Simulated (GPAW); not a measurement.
# HgS (F-43m) in GPAW: further runs, part 2 of 2

GPAW 26.7.0.

## (5) Relaxation of cell and atoms, RPBE+D4

run.py reads:

```python
from ase.calculators.mixing import SumCalculator
from ase.filters import FrechetCellFilter
from ase.io import read, write
from ase.optimize import LBFGS
from dftd4.ase import DFTD4
from gpaw import GPAW, PW

atoms = read('POSCAR')

calc = GPAW(mode=PW(600),
            xc='RPBE',
            kpts={'size': (8, 8, 8), 'gamma': True},
            occupations={'name': 'fermi-dirac', 'width': 0.05},
            nbands=18,
            convergence={'density': 1e-05, 'forces': 0.0001},
            maxiter=150,
            txt='gpaw.txt')
atoms.calc = SumCalculator([calc, DFTD4(method='rpbe')])
opt = LBFGS(FrechetCellFilter(atoms), trajectory='relax.traj', logfile='-')
done = opt.run(fmax=0.01, steps=40)
calc.write('gs.gpw')
write('result.traj', atoms)
print('Converged:', done)
print('Cell:', atoms.cell.cellpar().round(4))
print('Volume:', round(atoms.get_volume(), 4))
print(atoms.get_scaled_positions().round(5))
```

POSCAR reads:

```
HgS
1.0
    0.0000000000      2.9258500000      2.9258500000
    2.9258500000      0.0000000000      2.9258500000
    2.9258500000      2.9258500000      0.0000000000
Hg S
1 1
Direct
    0.0000000000      0.0000000000      0.0000000000
    0.7500000000      0.7500000000      0.7500000000
```

Potentials or basis: the program's PAW data sets (release 1.2.1) made for this functional, pw.

Started as:

```bash
$ OMP_NUM_THREADS=1 python run.py
```

gpaw.txt:

```text
__  _  _
 | _ |_)|_||  |
 |__||  | ||/\| - 26.7.0

Input parameters:
  mode=PW(ecut=600.0),
  convergence={'density': 1e-05, 'forces': 0.0001},
  kpts=MonkhorstPack(size=(8, 8, 8), gamma=True),
  maxiter=150,
  nbands=18,
  occupations=Occupations(name='fermi-dirac', width=0.05),
  xc=XC(name='RPBE')

Diagonalizing LCAO Hamiltonian
Converting LCAO to pw mode

                     S

       Hg

Atoms  # Å, Bohr magnetons
|   | symbol |        x |        y |        z |    initial magnetic moments |
|---|--------|----------|----------|----------|-----------------------------|
| 0 |     Hg | 0.000000 | 0.000000 | 0.000000 | ( 0.0000,  0.0000,  0.0000) |
| 1 |      S | 4.388775 | 4.388775 | 4.388775 | ( 0.0000,  0.0000,  0.0000) |
[... 8 lines left out ...]
Number of symmetries: 24
Symmetry operations  # r_c * U_cc + t_c -> r_c
|    | kind |            matrix            |
|----|------|------------------------------|
|  0 |  E   |  1, 0, 0,  0, 1, 0,  0, 0, 1 |
|  1 |  σ   |  1, 0, 0,  0, 0, 1,  0, 1, 0 |
|  2 |  σ   |  1, 0,-1,  0, 1,-1,  0, 0,-1 |
|  3 |  C3  |  1, 0,-1,  0, 0,-1,  0, 1,-1 |
|  4 |  C3  |  1,-1, 0,  0,-1, 1,  0,-1, 0 |
|  5 |  σ   |  1,-1, 0,  0,-1, 0,  0,-1, 1 |
|  6 |  σ   |  0, 1, 0,  1, 0, 0,  0, 0, 1 |
[... 228 lines left out ...]
|---|--------|----------|----------|----------|-----------------------------|
| 0 |     Hg | 0.000000 | 0.000000 | 0.000000 | ( 0.0000,  0.0000,  0.0000) |
| 1 |      S | 4.401325 | 4.401325 | 4.401325 | ( 0.0000,  0.0000,  0.0000) |

Unit cell  # Å
| periodic |         x |         y |         z |  lengths |    angles |
|----------|-----------|-----------|-----------|----------|-----------|
|      yes | -0.000000 |  2.934217 |  2.934217 | 4.149609 | 60.000002 |
|      yes |  2.934217 | -0.000000 |  2.934217 | 4.149609 | 60.000002 |
|      yes |  2.934217 |  2.934217 | -0.000000 | 4.149609 | 60.000002 |

Number of symmetries: 6
Symmetry operations  # r_c * U_cc + t_c -> r_c
|   | kind |            matrix            |
|---|------|------------------------------|
| 0 |  E   |  1, 0, 0,  0, 1, 0,  0, 0, 1 |
| 1 |  σ   |  1, 0, 0,  0, 0, 1,  0, 1, 0 |
| 2 |  σ   |  0, 1, 0,  1, 0, 0,  0, 0, 1 |
| 3 |  C3  |  0, 1, 0,  0, 0, 1,  1, 0, 0 |
| 4 |  C3  |  0, 0, 1,  1, 0, 0,  0, 1, 0 |
| 5 |  σ   |  0, 0, 1,  0, 1, 0,  1, 0, 0 |
[... 196 lines left out ...]
Forces  # eV/Ang
|        x |        y |        z |
|----------|----------|----------|
|  0.00000 |  0.00000 |  0.00000 |  # Hg   0
| -0.00000 | -0.00000 | -0.00000 |  # S    1

Interpolating wave functions to new cell

                     S

       Hg

Atoms  # Å, Bohr magnetons
|   | symbol |        x |        y |        z |    initial magnetic moments |
|---|--------|----------|----------|----------|-----------------------------|
| 0 |     Hg | 0.000000 | 0.000000 | 0.000000 | ( 0.0000,  0.0000,  0.0000) |
| 1 |      S | 4.448214 | 4.448214 | 4.448214 | ( 0.0000,  0.0000,  0.0000) |
[... 213 lines left out ...]
Forces  # eV/Ang
|        x |        y |        z |
|----------|----------|----------|
| -0.00001 | -0.00001 | -0.00001 |  # Hg   0
|  0.00001 |  0.00001 |  0.00001 |  # S    1

Interpolating wave functions to new cell

                     S

       Hg

Atoms  # Å, Bohr magnetons
|   | symbol |        x |        y |        z |    initial magnetic moments |
|---|--------|----------|----------|----------|-----------------------------|
| 0 |     Hg | 0.000000 | 0.000000 | 0.000000 | ( 0.0000,  0.0000,  0.0000) |
| 1 |      S | 4.451036 | 4.451036 | 4.451036 | ( 0.0000,  0.0000,  0.0000) |
[... 210 lines left out ...]
Forces  # eV/Ang
|        x |        y |        z |
|----------|----------|----------|
| -0.00001 | -0.00001 | -0.00001 |  # Hg   0
|  0.00001 |  0.00001 |  0.00001 |  # S    1

# Writing to gs.gpw (mode='')
```

Results:

```
Free energy                            : -5.8381 eV
Relaxed volume                         : 26.13 Å³/atom
Relaxed cell                           : a = 4.196 Å, b = 4.196 Å, c = 4.196 Å, α = 60.00°, β = 60.00°, γ = 60.00°
Space group after relaxing (to 0.05 Å) : F-43m (No. 216)
Energy gained by relaxing              : 8.6 meV/atom
Ionic steps                            : 4
Pressure after relaxing                : 0.0 GPa
Band gap on the k mesh                 : none (metal or under the smearing width)
Dispersion energy per atom             : -0.603 eV
```

Step by step:
```csv
step,energy change (eV),largest force (eV/Å),pressure (GPa),volume (Å³)
1,0.0000,0.0000,2.56,50.09
2,-0.0063,0.0000,2.00,50.53
3,-0.0171,0.0000,0.11,52.16
4,-0.0172,0.0000,0.01,52.26
```

Final structure:
```xyz
2
Lattice="0.0000 2.9674 2.9674 2.9674 0.0000 2.9674 2.9674 2.9674 0.0000" Properties=species:S:1:pos:R:3 pbc="T T T"
Hg    0.0000    0.0000    0.0000
S     4.4510    4.4510    4.4510
```

Caveat: the real-space grid changes only in steps as the cell moves; pairwise dispersion overbinds metals, which lowers pressure and volume. Zero-point motion and thermal expansion aren't in these numbers.

## (6) Relaxation of cell and atoms, revPBE+D3(BJ)

run.py reads:

```python
from ase.calculators.mixing import SumCalculator
from ase.filters import FrechetCellFilter
from ase.io import read, write
from ase.optimize import BFGS
from dftd3.ase import DFTD3
from gpaw import GPAW, PW

atoms = read('HgS.xyz')

calc = GPAW(mode=PW(600),
            xc='revPBE',
            kpts={'size': (8, 8, 8), 'gamma': True},
            occupations={'name': 'fermi-dirac', 'width': 0.05},
            nbands=18,
            convergence={'density': 1e-05, 'forces': 0.0001},
            maxiter=150,
            txt='gpaw.txt')
atoms.calc = SumCalculator([calc, DFTD3(method='revpbe', damping='d3bj')])
opt = BFGS(FrechetCellFilter(atoms), trajectory='relax.traj', logfile='-')
done = opt.run(fmax=0.02, steps=40)
calc.write('gs.gpw')
write('result.traj', atoms)
print('Converged:', done)
print('Cell:', atoms.cell.cellpar().round(4))
print('Volume:', round(atoms.get_volume(), 4))
print(atoms.get_scaled_positions().round(5))
```

HgS.xyz reads:

```xyz
2
Lattice="0.0000000000 2.9258500000 2.9258500000 2.9258500000 0.0000000000 2.9258500000 2.9258500000 2.9258500000 0.0000000000" Properties=species:S:1:pos:R:3 pbc="T T T"
Hg     0.0000000000      0.0000000000      0.0000000000
S      4.3887750000      4.3887750000      4.3887750000
```

Potentials or basis: the program's PAW data sets (release 1.2.1) made for this functional, pw.

Started as:

```bash
$ OMP_NUM_THREADS=1 python run.py
```

Results (log left out):

```yaml
Free_energy: -5.8848 eV
Relaxed_volume: 25.84 Å³/atom
Relaxed_cell: a = 4.181 Å, b = 4.181 Å, c = 4.181 Å, α = 60.00°, β = 60.00°, γ = 60.00°
Space_group_after_relaxing_to_0.05_Å: F-43m (No. 216)
Energy_gained_by_relaxing: 5.1 meV/atom
Ionic_steps: 3
Pressure_after_relaxing: 0.1 GPa
Band_gap_on_the_k_mesh: none (metal or under the smearing width)
Dispersion_energy_per_atom: -0.594 eV
```

The path:
```
step  energy change (eV)  largest force (eV/Å)  pressure (GPa)  volume (Å³)
   1              0.0000                0.0000            1.97        50.09
   2             -0.0037                0.0000            1.54        50.43
   3             -0.0102                0.0000            0.07        51.67
```

Final structure:
```
Hg S
1.0
     0.00000    2.95630    2.95630
     2.95630    0.00000    2.95630
     2.95630    2.95630    0.00000
Hg S
1 1
Direct
  0.00000 0.00000 0.00000
  0.75000 0.75000 0.75000
```

Levels at points of the mesh, in eV from the Fermi level:
```tsv
k point	band 10	band 11	band 12	band 13	band 14
(0.00, 0.00, 0.00)	-0.34	-0.06	-0.06	-0.06	6.06
(0.50, 0.50, 0.00)	-4.72	-2.25	-2.25	3.28	3.57
(0.50, 0.50, 0.50)	-5.26	-0.98	-0.98	1.70	6.77
```

Caveat: the real-space grid changes only in steps as the cell moves; pairwise dispersion overbinds metals, which lowers pressure and volume.

## (7) The runs side by side

| task | level | potentials or basis | cell | k mesh | maxiter | optimizer | fmax | max steps | convergence | other keys | gap on the mesh (eV) | pressure (GPa) | relaxed volume (Å³/atom) |
| --- | --- | --- | --- | --- | --- | --- | --- | --- | --- | --- | --- | --- | --- |
| single point | PBE | GPAW PAW data sets (gpaw-data 1.2.1), pw | as given | 10 × 10 × 10 | 50 | - | - | - | - | several, not listed | none | 4.8 | - |
| relaxation of cell and atoms | PBEsol+D4 | PAW data sets generated in the run's folder for this functional, pw | relaxed | 8 × 8 × 8 | 150 | LBFGS | 0.02 eV/Å | 40 | density=1e-05 forces=0.0001 | - | none | 0.0 | 25.11 |
| relaxation of cell and atoms | RPBE+D3(BJ) | the program's PAW data sets (release 1.2.1) made for this functional, pw | relaxed | 8 × 8 × 8 | 150 | LBFGS | 0.01 eV/Å | 100 | density=1e-05 forces=0.0001 | - | none | 0.0 | 24.16 |
| relaxation of cell and atoms | RPBE+D4 | the program's PAW data sets (release 1.2.1) made for this functional, pw | relaxed | 8 × 8 × 8 | 150 | LBFGS | 0.01 eV/Å | 40 | density=1e-05 forces=0.0001 | - | none | 0.0 | 26.13 |
| relaxation of cell and atoms | revPBE+D3(BJ) | the program's PAW data sets (release 1.2.1) made for this functional, pw | relaxed | 8 × 8 × 8 | 150 | BFGS | 0.02 eV/Å | 40 | density=1e-05 forces=0.0001 | - | none | 0.1 | 25.84 |

Alike in all rows: no spin polarisation; cutoff (eV) 600; smearing fermi-dirac 0.05 eV.

Caveats: the real-space grid changes only in steps as the cell moves (some runs); pairwise dispersion overbinds metals, which lowers pressure and volume (some runs).

Total energies depend on the potentials used, so only differences within one code and one set of settings carry meaning.
